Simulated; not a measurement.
# TiMo: structure types compared, part 2 of 2

2 trial structures of TiMo are relaxed, then compared.

DFT PBE, scalar-relativistic, plane waves, PAW.

## Step 5: Checking the result

The run converged and reported no error, with warnings (given moment on shells, seeded moment not kept). Its log warns: «where an SCF of this run starts from atoms to list the orders of its open shells, Ti (site 0, from 0) starts with 2.00 μB on its 3d shell ...»

The suspect setting: magnetization.spin_polarized is true; magnetization.initial_magnetization is 7. The risk: unrealistic starting moment. The run ends with a total moment of 0.00 μB. Here it did no harm, as the sound run's energy shows (within 1 meV an atom).

The way back: delete magnetization.spin_polarized and magnetization.initial_magnetization (the default then holds).

```csv
run,ending,energy change,pressure (GPa),gap (eV),force (eV/Å),cycles,time
step 3,converged,0,0.0,0.00,0.00,-,2.6 min
altered,converged,0.0 meV/atom,0.0,0.00,0.00,14,1.8 min
```

With the changed spin polarisation the energy stays within 0.5 meV/atom: no moment survives, so both runs end on the same non-magnetic state.

## Step 6: Candidate B: wurtzite type (P6_3mc, No. 186)

It takes space group P6_3mc (No. 186, hexagonal). The conventional cell has a = 3.645 Å, b = 3.645 Å, c = 5.837 Å, α = 90.00°, β = 90.00°, γ = 120.00°. Ti (site symmetry 3m) has 4 Mo at 2.21 to 2.23 Å as nearest neighbours. Mo (site symmetry 3m) is surrounded by 4 Ti at 2.21 to 2.23 Å.

```
CELL_PARAMETERS angstrom
3.64460 0.00000 0.00000
-1.82230 3.15632 0.00000
0.00000 0.00000 5.83670
ATOMIC_POSITIONS crystal
Ti 0.33333 0.66667 0.00000
Ti 0.66667 0.33333 0.50000
Mo 0.33333 0.66667 0.38210
Mo 0.66667 0.33333 0.88210
```

## Step 7: Quick check of gap, pressure and forces (candidate B)

input.yaml

```yaml
crystal:
  lattice:
    - [3.6445989113, 0.0, 0.0]
    - [-1.8222994556, 3.1563152438, 0.0]
    - [0.0, 0.0, 5.8366994715]
  atoms:
    - { symbol: Ti, position: [0.3333333333, 0.6666666667, 0.0] }
    - { symbol: Ti, position: [0.6666666667, 0.3333333333, 0.5] }
    - { symbol: Mo, position: [0.3333333333, 0.6666666667, 0.3821] }
    - { symbol: Mo, position: [0.6666666667, 0.3333333333, 0.8821] }
basis:
  ecutwfc: 420
kpoints:
  mp_grid: { grid: [6, 6, 4] }
hamiltonian:
  xc: pbe
scf:
  occupations: { method: gaussian, width: 0.1 }
  lower_state_search: "off"
output:
  forces: true
  stress: true
  eigenvalues: true
```

Started as:

```
$ dft run input.yaml --threads 1 --pin off --max-ram 2560MiB --backend cpu --events-out ev --progress --plain --runs-dir out
```

The log of the run, shortened:

```text
Warning: RAYON_NUM_THREADS=1 ignored (pool sized by the plan → 1); use --threads N
[...]
Pseudopotentials: kind: paw
Pseudopotential: Ti, paw, valence charge 12, recommended cutoff 420 eV (normal), Ti.paw
Pseudopotential: Mo, paw, valence charge 14, recommended cutoff 420 eV (normal), Mo.paw
Functional definition: PBE
[...]
Crystal: 4 atoms, lattice volume = 67.142 Å³
[...]
--- Forces (eV/Å), atoms counted from 1 ---
  atom   1  Ti    -0.00000000    -0.00000000    -0.05966808
  atom   2  Ti     0.00000000     0.00000000    -0.05966808
  atom   3  Mo    -0.00000000     0.00000000     0.05964992
  atom   4  Mo     0.00000000    -0.00000000     0.05964992
[...]
--- Stress (GPa, compression-positive) ---
       36.098350      -0.000000       0.000000
       -0.000000      36.098350      -0.000000
        0.000000       0.000000      24.467209
  P = ⅓ Tr σ = 32.2213 GPa (322.213 kbar)
--- Band table (eV; the first three rows and the last of 21) ---
[...]
```

It took 4 s on 1 thread of Arm Neoverse V1, shared host; peak memory 0.31 GiB.

The probe gives pressure 32.2 GPa, largest force 0.06 eV/Å, gap on this mesh none (metal). With stress or forces this large, a rough relaxation on a coarse mesh goes ahead of the careful one.

## Step 8: A loose first relaxation (candidate B)

Changes to input.yaml since step 7:

```diff
@@ -23 +23,6 @@
   eigenvalues: true
+relax:
+  adjacent_minimum: "off"
+  f_tol: 0.04
+  max_steps: 70
+  cell: { stress_tol: 0.4 }
```

Started as:

```
$ dft run input.yaml --threads 1 --pin off --max-ram 2560MiB --backend cpu --events-out ev --progress --plain --runs-dir out
```

The log of the run:

```text
Warning: RAYON_NUM_THREADS=1 ignored (pool sized by the plan → 1); use --threads N
[... 9 set-up lines as earlier in the session ...]
Crystal: 4 atoms, lattice volume = 67.142 Å³
Basis set: ecut = 420 eV, 1315 PW (Γ), exchange–correlation on 50×50×80 points (8 copies of the dense FFT grid, shifted against one another)
Bands: 32, of which v1, the nominal top of the filled ones, is band 26 counted from 1 (25 counted from 0)
Symmetry: 12 space group operations
Space group: P63mc (ITA 186), of the structure as read, at distance tolerance 4.1e-5 Å
k-points: 21 of 144 (time reversal used)
[... 8 set-up lines as earlier in the session ...]
SCF iter   1: F=—  HF=-14900.454676 eV  |F-HF|=—  |Δ(HF+E_count)|=         —  Δρ=1.83e-2  dr2=2.24e-1  ethr=1.77e-3  ⟨swp⟩=4.3  Hψ=2469  notcnv=0
preconditioner: auto → Kerker (q_TF=auto, 2.615 Å⁻¹)  [metal: Δε(μ)=0.039 eV  Ē_g=3.398 eV  σ=0.100 eV  W_gap=0.22  n_scr=22 (ndim 8)  ℏωp=20.3 eV  f_vac=0.000  D(μ)=7.80/eV (n_scr^D=110)]
SCF iter   2: F=—  HF=-14900.440705 eV  |F-HF|=—  |Δ(HF+E_count)|=   1.40e-2  Δρ=7.99e-3  dr2=3.15e-2  ethr=4.31e-4  ⟨swp⟩=1.7  Hψ=867  notcnv=0  defer=4
SCF iter   3: F=—  HF=-14900.439638 eV  |F-HF|=—  |Δ(HF+E_count)|=   1.07e-3  Δρ=1.62e-3  dr2=1.13e-3  ethr=6.07e-5  ⟨swp⟩=2.0  Hψ=847  notcnv=0  defer=4
SCF iter   4: F=—  HF=-14900.439777 eV  |F-HF|=—  |Δ(HF+E_count)|=   1.39e-4  Δρ=2.38e-4  dr2=5.17e-5  ethr=2.18e-6  ⟨swp⟩=2.0  Hψ=846  notcnv=0  defer=4
SCF iter   5: F=—  HF=-14900.439733 eV  |F-HF|=—  |Δ(HF+E_count)|=   4.37e-5  Δρ=7.64e-5  dr2=5.61e-6  ethr=9.95e-8  ⟨swp⟩=2.1  Hψ=885  notcnv=0  defer=4
SCF iter   6: F=—  HF=-14900.439733 eV  |F-HF|=—  |Δ(HF+E_count)|=   1.56e-7  Δρ=2.17e-5  dr2=3.08e-7  ethr=1.08e-8  ⟨swp⟩=2.0  Hψ=871  notcnv=0  defer=5
SCF iter   7: F=-14900.439733 eV  HF=-14900.439733 eV  |F-HF|=7.15e-9  |Δ(HF+E_count)|=   7.41e-8  Δρ=6.94e-6  dr2=3.05e-8  ethr=1.92e-10  ⟨swp⟩=6.9  Hψ=2533  notcnv=0
SCF 1 converged in 7 iterations: F = -14900.439733 eV  dr2 = 3.05e-8
relax step   1: F+E_penalty+E_count = -14900.43973332 eV  Δ(F+E_penalty+E_count) = +0.000e0 eV  max|allowed force component| = 5.966e-2 eV/Å  Δτ_max = 0.0000 Å  P = +32.221 GPa  Ω = 67.142 Å³  (7 SCF iters, dr2 threshold 1.00e-7 eV, accepted)
Crystal: 4 atoms, lattice volume = 75.478 Å³
Basis set: ecut = 420 eV, 1459 PW (Γ), exchange–correlation on 50×50×80 points (8 copies of the dense FFT grid, shifted against one another)
[... 2 set-up lines as earlier in the session ...]
iter 1 solved again at ethr=1.34e-3 eV; its pass at ethr=3.10e-3 eV (dr2=6.99e-1 eV) is discarded
SCF iter   1: F=—  HF=-14901.823042 eV  |F-HF|=—  |Δ(HF+E_count)|=         —  Δρ=2.42e-2  dr2=6.94e-1  ethr=1.34e-3  ⟨swp⟩=1.0  Hψ=3585  notcnv=0
preconditioner: auto → Kerker (q_TF=auto, 2.564 Å⁻¹)  [metal: Δε(μ)=0.026 eV  Ē_g=2.996 eV  σ=0.100 eV  W_gap=0.15  n_scr=22 (ndim 8)  ℏωp=19.1 eV  f_vac=0.000  D(μ)=9.73/eV (n_scr^D=134)]
SCF iter   2: F=—  HF=-14901.749889 eV  |F-HF|=—  |Δ(HF+E_count)|=   7.32e-2  Δρ=8.82e-3  dr2=1.01e-1  ethr=1.33e-3  ⟨swp⟩=2.0  Hψ=891  notcnv=0
SCF iter   3: F=—  HF=-14901.733797 eV  |F-HF|=—  |Δ(HF+E_count)|=   1.61e-2  Δρ=2.24e-3  dr2=6.42e-3  ethr=1.94e-4  ⟨swp⟩=2.0  Hψ=978  notcnv=0
SCF iter   4: F=—  HF=-14901.732494 eV  |F-HF|=—  |Δ(HF+E_count)|=   1.30e-3  Δρ=5.74e-4  dr2=4.05e-4  ethr=1.24e-5  ⟨swp⟩=2.0  Hψ=888  notcnv=0
SCF iter   5: F=—  HF=-14901.732520 eV  |F-HF|=—  |Δ(HF+E_count)|=   2.65e-5  Δρ=1.99e-4  dr2=3.80e-5  ethr=7.79e-7  ⟨swp⟩=2.0  Hψ=854  notcnv=0
SCF iter   6: F=—  HF=-14901.732528 eV  |F-HF|=—  |Δ(HF+E_count)|=   8.17e-6  Δρ=6.05e-5  dr2=2.70e-6  ethr=7.31e-8  ⟨swp⟩=2.0  Hψ=883  notcnv=0
SCF iter   7: F=-14901.732529 eV  HF=-14901.732529 eV  |F-HF|=4.45e-8  |Δ(HF+E_count)|=   4.03e-7  Δρ=1.53e-5  dr2=1.94e-7  ethr=7.69e-10  ⟨swp⟩=6.1  Hψ=3042  notcnv=0
SCF 2 converged in 7 iterations: F = -14901.732529 eV  dr2 = 1.94e-7
relax step   2: F+E_penalty+E_count = -14901.73252878 eV  Δ(F+E_penalty+E_count) = -1.293e0 eV  max|allowed force component| = 8.550e-1 eV/Å  Δτ_max = 0.0129 Å  P = +15.212 GPa  Ω = 75.478 Å³  energy of the carried Pulay correction = -2.389e-3 eV  (7 SCF iters, dr2 threshold 4.00e-7 eV, accepted)
Crystal: 4 atoms, lattice volume = 81.750 Å³
Basis set: ecut = 420 eV, 1591 PW (Γ), exchange–correlation on 50×50×80 points (8 copies of the dense FFT grid, shifted against one another)
iter 1 solved again at ethr=6.38e-4 eV; its pass at ethr=3.10e-3 eV (dr2=3.32e-1 eV) is discarded
SCF iter   1: F=—  HF=-14902.788419 eV  |F-HF|=—  |Δ(HF+E_count)|=         —  Δρ=1.84e-2  dr2=3.29e-1  ethr=6.38e-4  ⟨swp⟩=1.0  Hψ=3991  notcnv=0
preconditioner: auto → Kerker (q_TF=auto, 2.530 Å⁻¹)  [metal: Δε(μ)=0.054 eV  Ē_g=2.735 eV  σ=0.100 eV  W_gap=0.29  n_scr=22 (ndim 8)  ℏωp=18.4 eV  f_vac=0.000  D(μ)=7.67/eV (n_scr^D=96)]
SCF iter   2: F=—  HF=-14902.748810 eV  |F-HF|=—  |Δ(HF+E_count)|=   3.96e-2  Δρ=7.96e-3  dr2=5.75e-2  ethr=6.32e-4  ⟨swp⟩=2.0  Hψ=827  notcnv=0
SCF iter   3: F=—  HF=-14902.739677 eV  |F-HF|=—  |Δ(HF+E_count)|=   9.13e-3  Δρ=2.03e-3  dr2=3.94e-3  ethr=1.11e-4  ⟨swp⟩=2.0  Hψ=852  notcnv=0
SCF iter   4: F=—  HF=-14902.739420 eV  |F-HF|=—  |Δ(HF+E_count)|=   2.58e-4  Δρ=4.55e-4  dr2=2.07e-4  ethr=7.57e-6  ⟨swp⟩=2.0  Hψ=879  notcnv=0
SCF iter   5: F=—  HF=-14902.739500 eV  |F-HF|=—  |Δ(HF+E_count)|=   8.02e-5  Δρ=1.50e-4  dr2=2.56e-5  ethr=3.98e-7  ⟨swp⟩=2.2  Hψ=870  notcnv=0
SCF iter   6: F=—  HF=-14902.739506 eV  |F-HF|=—  |Δ(HF+E_count)|=   6.66e-6  Δρ=5.12e-5  dr2=2.35e-6  ethr=4.92e-8  ⟨swp⟩=2.0  Hψ=870  notcnv=0
SCF iter   7: F=-14902.739507 eV  HF=-14902.739507 eV  |F-HF|=2.13e-8  |Δ(HF+E_count)|=   9.82e-7  Δρ=1.60e-5  dr2=2.10e-7  ethr=7.69e-10  ⟨swp⟩=6.3  Hψ=3051  notcnv=0
SCF 3 converged in 7 iterations: F = -14902.739507 eV  dr2 = 2.10e-7
relax step   3: F+E_penalty+E_count = -14902.73950743 eV  Δ(F+E_penalty+E_count) = -1.007e0 eV  max|allowed force component| = 1.834e0 eV/Å  Δτ_max = 0.0598 Å  P = +5.597 GPa  Ω = 81.750 Å³  energy of the carried Pulay correction = -4.011e-3 eV  (7 SCF iters, dr2 threshold 4.00e-7 eV, accepted)
[... 12 lines left out ...]
relax step   4: F+E_penalty+E_count = -14903.97696969 eV  Δ(F+E_penalty+E_count) = -1.237e0 eV  max|allowed force component| = 2.071e0 eV/Å  Δτ_max = 0.0908 Å  P = -1.275 GPa  Ω = 85.931 Å³  energy of the carried Pulay correction = -5.020e-3 eV  (7 SCF iters, dr2 threshold 4.00e-7 eV, accepted)
[... 12 lines left out ...]
relax step   5: F+E_penalty+E_count = -14904.92734635 eV  Δ(F+E_penalty+E_count) = -9.504e-1 eV  max|allowed force component| = 1.281e0 eV/Å  Δτ_max = 0.0962 Å  P = -4.300 GPa  Ω = 86.786 Å³  energy of the carried Pulay correction = -5.220e-3 eV  (7 SCF iters, dr2 threshold 4.00e-7 eV, accepted)
[... 13 lines left out ...]
relax step   6: F+E_penalty+E_count = -14905.30601532 eV  Δ(F+E_penalty+E_count) = -3.787e-1 eV  max|allowed force component| = 2.893e-1 eV/Å  Δτ_max = 0.0701 Å  P = -0.691 GPa  Ω = 83.256 Å³  energy of the carried Pulay correction = -4.381e-3 eV  (8 SCF iters, dr2 threshold 4.00e-7 eV, accepted)
[... 10 lines left out ...]
relax step   7: F+E_penalty+E_count = -14905.31457474 eV  Δ(F+E_penalty+E_count) = -8.559e-3 eV  max|allowed force component| = 3.523e-3 eV/Å  Δτ_max = 0.0142 Å  P = +0.105 GPa  Ω = 82.652 Å³  energy of the carried Pulay correction = -4.234e-3 eV  (6 SCF iters, dr2 threshold 4.00e-7 eV, accepted)
[... 11 lines left out ...]
relax step   8: F+E_penalty+E_count = -14905.42573184 eV  Δ(F+E_penalty+E_count) = -1.112e-1 eV  max|allowed force component| = 3.524e-3 eV/Å  Δτ_max = 0.0000 Å  P = +2.301 GPa  Ω = 82.652 Å³  stress off target by 3.34e0 GPa  SCF on the basis re-selected at this cell (its energy is not comparable with the rows above)  (6 SCF iters)
[... 12 lines left out ...]
relax step   9: F+E_penalty+E_count = -14905.45683378 eV  Δ(F+E_penalty+E_count) = -3.110e-2 eV  max|allowed force component| = 8.137e-5 eV/Å  Δτ_max = 0.0002 Å  P = +0.261 GPa  Ω = 84.992 Å³  energy of the carried Pulay correction = -3.971e-4 eV  (6 SCF iters, dr2 threshold 4.00e-7 eV, accepted)
iter 1 solved again at ethr=5.83e-8 eV; its pass at ethr=3.10e-3 eV (dr2=3.03e-5 eV) is discarded
SCF iter   1: F=—  HF=-14905.456899 eV  |F-HF|=—  |Δ(HF+E_count)|=         —  Δρ=1.75e-4  dr2=9.67e-7  ethr=5.83e-8  ⟨swp⟩=3.7  Hψ=4353  notcnv=0
preconditioner: auto → Kerker (q_TF=auto, 2.514 Å⁻¹)  [metal: Δε(μ)=0.023 eV  Ē_g=2.825 eV  σ=0.100 eV  W_gap=0.13  n_scr=22 (ndim 8)  ℏωp=18.0 eV  f_vac=0.001  D(μ)=7.34/eV (n_scr^D=84)]
SCF iter   2: F=—  HF=-14905.457081 eV  |F-HF|=—  |Δ(HF+E_count)|=   1.82e-4  Δρ=8.92e-5  dr2=3.66e-7  ethr=1.86e-9  ⟨swp⟩=2.0  Hψ=763  notcnv=0
SCF iter   3: F=—  HF=-14905.457144 eV  |F-HF|=—  |Δ(HF+E_count)|=   6.35e-5  Δρ=5.00e-6  dr2=4.34e-8  ethr=7.04e-10  ⟨swp⟩=2.0  Hψ=732  notcnv=0
SCF iter   4: F=—  HF=-14905.457144 eV  |F-HF|=—  |Δ(HF+E_count)|=   3.41e-8  Δρ=1.98e-6  dr2=6.76e-9  ethr=8.34e-11  ⟨swp⟩=2.0  Hψ=764  notcnv=0
iter 5 did not close the SCF: its close was put off for the readings that it lacked (scf_convergence_deferred on its scf_iter line)
SCF iter   5: F=-14905.457144 eV  HF=-14905.457144 eV  |F-HF|=2.18e-11  |Δ(HF+E_count)|=   3.10e-9  Δρ=5.41e-7  dr2=4.24e-10  ethr=1.30e-11  ⟨swp⟩=2.0  Hψ=869  notcnv=0
SCF iter   6: F=-14905.457144 eV  HF=-14905.457144 eV  |F-HF|=9.09e-12  |Δ(HF+E_count)|=  9.64e-11  Δρ=1.39e-7  dr2=1.78e-11  ethr=1.00e-12  ⟨swp⟩=2.0  Hψ=1757  notcnv=0
SCF 10 converged in 6 iterations: F = -14905.457144 eV  dr2 = 1.78e-11
relax step  10: F+E_penalty+E_count = -14905.45714440 eV  Δ(F+E_penalty+E_count) = -3.106e-4 eV  max|allowed force component| = 8.197e-5 eV/Å  Δτ_max = 0.0000 Å  P = +0.248 GPa  Ω = 84.992 Å³  stress off target by 2.91e-1 GPa  SCF on the basis re-selected at this cell (its energy is not comparable with the rows above)  (6 SCF iters)
basis re-selected at this cell: Δ(F+E_penalty+E_count) = -3.106e-4 eV, ΔP = -0.013 GPa vs the last step (what re-selecting the basis moved, of the pressure what is left beyond the Pulay correction that the steps carried, after the strain that the cell walked since its last selection, with what the two solves' SCF thresholds leave and, on support functions, any second-order correction that the steps lacked; it is no measure of the basis error at this ecutwfc). This SCF's stress stands 2.91e-1 GPa from its target on what of the cell is left free (relax.cell.stress_tol is 4.00e-1 GPa) and its largest allowed force component is 8.20e-5 eV/Å (relax.f_tol is 4.00e-2 eV/Å): within both
SCF converged after 6 iterations
Free energy (F): -14905.457144 eV
Harris-Foulkes:  -14905.457144 eV  (|F-HF|=9.09e-12)
Internal energy: -14905.420434 eV  (E = F + TS)
E sigma→0 (E₀):  -14905.438789 eV
Entropy (-TS):   -0.036710 eV (-9.177 meV/atom)
Fermi energy:    11.680296 eV
--- Per-component energies (eV) ---
  E_band       = -682.334779
  E_kinetic    = 1432.556815
  E_local      = -4629.420671  (includes V_loc(G=0)·N_el)
  E_nonlocal   = 312.081187
  E_hartree    = 1767.881191
  E_xc         = -558.258699
  E_vxc        = -696.992667  (∫ρ·V_xc dr)
  E_paw        = -8502.090680  (= ΣΔE_a)
  E_vpaw       = -636.322077  (= ΣTr[D̂ρ^β])
  E_aug_tail   = 0.000337  (compensation charges beyond the density's cutoff)
  E_ewald      = -4728.169915
  E_smearing   = -0.036710  (= −TS)
  E_closure    = 0.000000  (closes the sum)
  Σ components = -14905.457144   (vs F -14905.457144, Δ=0.00e0)
--- Forces (eV/Å), atoms counted from 1 ---
  atom   1  Ti    -0.00000000    -0.00000000    -0.00008211
  atom   2  Ti     0.00000000     0.00000000    -0.00008211
  atom   3  Mo    -0.00000000    -0.00000000     0.00008183
  atom   4  Mo     0.00000000     0.00000000     0.00008183
  max |Σ_I F_I| component: 5.61e-7 eV/Å
--- Stress (GPa, compression-positive) ---
        0.290650      -0.000000       0.000000
       -0.000000       0.290650       0.000000
        0.000000       0.000000       0.163814
  P = ⅓ Tr σ = 0.2484 GPa (2.484 kbar)
--- Band table (eV; the first three rows and the last of 21) ---
  k-point 0: bands = ["-48.2068", "-48.1802", "-44.4892", "-44.4765", "-22.7932", "-22.5491", "-22.5147", "-22.5147", "-22.3927", "-22.3927", "-20.7056", "-20.7056", "-20.6354", "-20.6354", "-20.6131", "-20.4941", "6.9555", "9.4418", "9.4418", "9.5280", "10.1765", "11.2914", "11.2914", "11.2936", "11.6327", "11.6327", "12.3534", "12.3534", "13.2265", "13.2295", "13.2295", "13.3802"]
  k-point 1: bands = ["-48.2019", "-48.1830", "-44.4897", "-44.4808", "-22.6518", "-22.4958", "-22.4958", "-22.4607", "-22.4094", "-22.4094", "-20.7442", "-20.6973", "-20.6973", "-20.6476", "-20.6476", "-20.6411", "7.4478", "9.8100", "9.8100", "9.9020", "10.0082", "11.3614", "11.3614", "11.4467", "11.4588", "11.4588", "12.6155", "12.6155", "12.9949", "13.1738", "13.1738", "13.2350"]
  k-point 2: bands = ["-48.1914", "-48.1914", "-44.4876", "-44.4876", "-22.4514", "-22.4514", "-22.4514", "-22.4514", "-22.4234", "-22.4234", "-20.8494", "-20.8494", "-20.6744", "-20.6744", "-20.6744", "-20.6744", "8.6244", "8.6244", "10.6797", "10.6797", "10.6797", "10.6797", "11.2840", "11.2840", "12.0242", "12.0242", "12.0242", "12.0242", "13.0609", "13.0609", "13.0609", "13.0609"]
  k-point 20: bands = ["-48.1862", "-48.1862", "-44.4964", "-44.4964", "-22.5162", "-22.5162", "-22.4217", "-22.4217", "-22.3211", "-22.3211", "-20.8655", "-20.8655", "-20.7973", "-20.7973", "-20.5988", "-20.5988", "9.6438", "9.6438", "10.2538", "10.2538", "10.3203", "10.3203", "10.7548", "10.7548", "11.6188", "11.6188", "12.0834", "12.0834", "13.4016", "13.4016", "13.7499", "13.7499"]
--- Relaxed structure (8 steps of the walk, 8 accepted, 2 SCFs on fresh bases) ---
  F+E_penalty+E_count = -14905.45714440 eV   max|allowed force component| = 8.197e-5 eV/Å   (the final SCF, on the basis selected at the relaxed cell)
  cell:  # Å, volume = 84.9916 Å³
    - [4.404326017726716, -3.4884957019622765e-11, 6.064727225539419e-34]
    - [-2.202163008833147, 3.81425821791753, -2.831661317813359e-35]
    - [6.255586957225178e-34, 7.849482894070502e-34, 5.059254668836487]
  atoms:
    - { symbol: Ti, position: [0.3333333333333334, 0.6666666666666667, -0.058949332882019166] }
    - { symbol: Ti, position: [0.6666666666666667, 0.3333333333333333, 0.441050667117981] }
    - { symbol: Mo, position: [0.3333333333333334, 0.6666666666666667, 0.44104933288201925] }
    - { symbol: Mo, position: [0.6666666666666667, 0.3333333333333333, 0.9410493328820191] }
```

Run time: 56 s. Hardware: 1 thread of Arm Neoverse V1, shared host; peak memory 0.35 GiB.

Step by step:

| step | E - E(step 1) (eV/cell) | largest force component (eV/Å) | pressure (GPa) | volume (Å³) |
| --- | --- | --- | --- | --- |
| 1 | 0.0000 | 0.0597 | 32.22 | 67.14 |
| 2 | -1.2928 | 0.8550 | 15.21 | 75.48 |
| 3 | -2.2998 | 1.8341 | 5.60 | 81.75 |
| 4 | -3.5372 | 2.0708 | -1.27 | 85.93 |
| 5 | -4.4876 | 1.2813 | -4.30 | 86.79 |
| 6 | -4.8663 | 0.2893 | -0.69 | 83.26 |
| 7 | -4.8748 | 0.0035 | 0.11 | 82.65 |
| 8 | -4.9860 | 0.0035 | 2.30 | 82.65 |
| 9 | -5.0171 | 0.0001 | 0.26 | 84.99 |
| 10 | -5.0174 | 0.0001 | 0.25 | 84.99 |

Step 1 is the start. Steps 8, 10 each repeat the geometry before them on a plane-wave basis chosen anew, so the energy can jump there without any move.

|  | before | after | change |
| --- | --- | --- | --- |
| a (Å) | 3.645 | 4.404 | +20.8 % |
| b (Å) | 3.645 | 4.404 | +20.8 % |
| c (Å) | 5.837 | 5.059 | -13.3 % |
| volume (Å³/atom) | 16.79 | 21.25 | +26.6 % |
| shortest distance (Å) | 2.214 | 2.530 | +14.3 % |
| space group (0.01 Å) | P6_3mc | P6_3/mmc | changed |

## Step 9: The relaxation (candidate B)

input.yaml

```yaml
crystal:
  lattice:
    - [4.4043260177, 0.0, 0.0]
    - [-2.2021630089, 3.8142582179, 0.0]
    - [0.0, 0.0, 5.0592546688]
  atoms:
    - { symbol: Ti, position: [0.3333333333, 0.6666666667, 0.75] }
    - { symbol: Ti, position: [0.6666666667, 0.3333333333, 0.25] }
    - { symbol: Mo, position: [0.3333333333, 0.6666666667, 0.25] }
    - { symbol: Mo, position: [0.6666666667, 0.3333333333, 0.75] }
basis:
  ecutwfc: 420
kpoints:
  mp_grid: { grid: [12, 12, 10] }
hamiltonian:
  xc: pbe
scf:
  occupations: { method: gaussian, width: 0.1 }
output:
  forces: true
  stress: true
  eigenvalues: true
relax:
  adjacent_minimum: "off"
  f_tol: 0.01
  max_steps: 80
  cell: { stress_tol: 0.05 }
```

Started as:

```
$ dft run input.yaml --threads 1 --pin off --max-ram 2560MiB --backend cpu --events-out ev --progress --plain --runs-dir out
```

The log of the run, shortened:

```text
Warning: RAYON_NUM_THREADS=1 ignored (pool sized by the plan → 1); use --threads N
[...]
[... 4 set-up lines as earlier in the session ...]
[...]
Crystal: 4 atoms, lattice volume = 84.992 Å³
[...]
  cell:  # Å, volume = 85.2008 Å³
    - [4.409688466564748, 2.8902717487985295e-11, 6.6222051423644675e-31]
    - [-2.2048442333074045, 3.8189022348058663, 8.763483359237655e-20]
    - [0.0, 1.162393618041045e-19, 5.0593767638214935]
  atoms:
    - { symbol: Ti, position: [0.33333333333333337, 0.6666666666666666, 0.7499999999999999] }
    - { symbol: Ti, position: [0.6666666666666665, 0.3333333333333333, 0.25] }
    - { symbol: Mo, position: [0.33333333333333337, 0.6666666666666666, 0.25] }
    - { symbol: Mo, position: [0.6666666666666665, 0.3333333333333333, 0.7499999999999999] }
```

It took 76 s on 1 thread of Arm Neoverse V1, shared host; peak memory 0.52 GiB.

Relaxation path:

```csv
step,E - E(step 1) (eV/cell),largest force component (eV/Å),pressure (GPa),volume (Å³)
1,0.0000,0.0000,0.18,84.99
2,-0.0001,0.0000,-0.02,85.20
3,-0.0001,0.0000,-0.01,85.20
4,-0.0001,0.0000,-0.01,85.20
```

Step 1 is the start. Step 4 repeats the geometry before it on a plane-wave basis chosen anew for that cell, so its energy need not be comparable with the rows above.

|  | before | after | change |
| --- | --- | --- | --- |
| a (Å) | 4.404 | 4.410 | +0.1 % |
| b (Å) | 4.404 | 4.410 | +0.1 % |
| c (Å) | 5.059 | 5.059 | 0.0 % |
| volume (Å³/atom) | 21.25 | 21.30 | +0.2 % |
| shortest distance (Å) | 2.530 | 2.530 | 0.0 % |
| space group (0.01 Å) | P6_3/mmc | P6_3/mmc | same |

The run keeps the 24 symmetry operations of the start, so it could not have lowered the symmetry.

## Step 10: Ranking

What follows sums up all 2 parts. Changes of volume or cell count from the first structure of part 1.

Formation energies count from the elements, computed with the same settings in runs not shown here.

| candidate | start | space group at the end | atoms | volume (Å³/atom) | energy above the lowest (meV/atom) | gap on the mesh (eV) | formation energy (eV/atom) |
| --- | --- | --- | --- | --- | --- | --- | --- |
| A | structure listed in a database for this formula (Cmmm, No. 65) | Cmmm | 2 | 15.96 | 0.0 | 0.00 | -0.077 |
| B | wurtzite type (P6_3mc, No. 186) | P6_3/mmc | 4 | 21.30 | 1557.4 | 0.00 | +1.480 |

**Reading.** The lowest is A, in Cmmm; B follows 1557 meV/atom higher. Other structures, not tried here, may lie lower. Candidate B ended in another space group than at the start: P6_3mc to P6_3/mmc. With -0.08 eV/atom the lowest lies under the elements, which doesn't yet make it stable against other compounds of them.
